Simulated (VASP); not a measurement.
Runs of VASP 6.6.1 on ScF3. The structure is cubic, space group Pm-3m (No. 221). Conventional cell: a = 4.012 Å, b = 4.012 Å, c = 4.012 Å, α = 90.00°, β = 90.00°, γ = 90.00°. Sc (site symmetry m-3m) is surrounded by 6 F at 2.01 Å. F (site symmetry 4/mmm) is surrounded by 2 Sc at 2.01 Å. 

```csv
task,level,cell,cutoff (eV),smearing,gap on the mesh (eV),pressure (GPa),relaxed volume (Å³/atom)
relaxation of cell and atoms,revPBE+D3,relaxed,600,fermi-dirac 0.05 eV,6.13,0.0,16.96
relaxation of cell and atoms,PBEsol+rVV10,relaxed,600,fermi-dirac 0.05 eV,6.27,0.0,16.26
single point,PBE,as given,520,gaussian 0.028 eV,(a),(d),-
relaxation of cell and atoms,PBEsol+D4,relaxed,600,fermi-dirac 0.05 eV,6.28,-0.1,16.22
relaxation of cell and atoms,revPBE+D3(BJ),relaxed,600,fermi-dirac 0.05 eV,6.15,0.0,(b)
relaxation of cell and atoms,RPBE+D3,relaxed,600,fermi-dirac 0.05 eV,6.11,0.0,17.09
relaxation of cell and atoms,RPBE+D3(BJ),relaxed,600,fermi-dirac 0.05 eV,(c),0.0,16.72
relaxation of cell and atoms,RPBE+D4,relaxed,600,fermi-dirac 0.05 eV,6.15,0.0,16.96
relaxation of cell and atoms,revPBE+D4,relaxed,600,fermi-dirac 0.05 eV,6.17,0.0,16.86
```

Alike in all rows: potentials or basis VASP PAW PBE potentials, release 64 (Sc_sv, F); no spin polarisation; k mesh 7 × 7 × 7.

Estimate the missing entries.

(a) 6.35; (b) 16.90; (c) 6.23; (d) 4.2.

Caveats: an odd mesh through Γ misses points on the zone boundary, where band edges often lie; the PAW data sets were made with another functional, which shifts forces and pressure a little (some runs).

Timing: 9 timed runs behind this (inputs of 4 atoms) needed 41 s to 2.7 min of wall time each (median 47 s), on one MPI rank of Intel Xeon Platinum 8488C (Sapphire Rapids). Of these: PBE single point, 41 s; RPBE+D3 cell relaxation, 45 s; PBEsol+D4 cell relaxation, 46 s; revPBE+D3 cell relaxation, 47 s; RPBE+D3(BJ) cell relaxation, 59 s; revPBE+D4 cell relaxation, 63 s. Launch command: `mpirun -np 1 vasp_std > vasp.out`. Each time covers all that its run computed. The hosts were shared, so the times are rough.
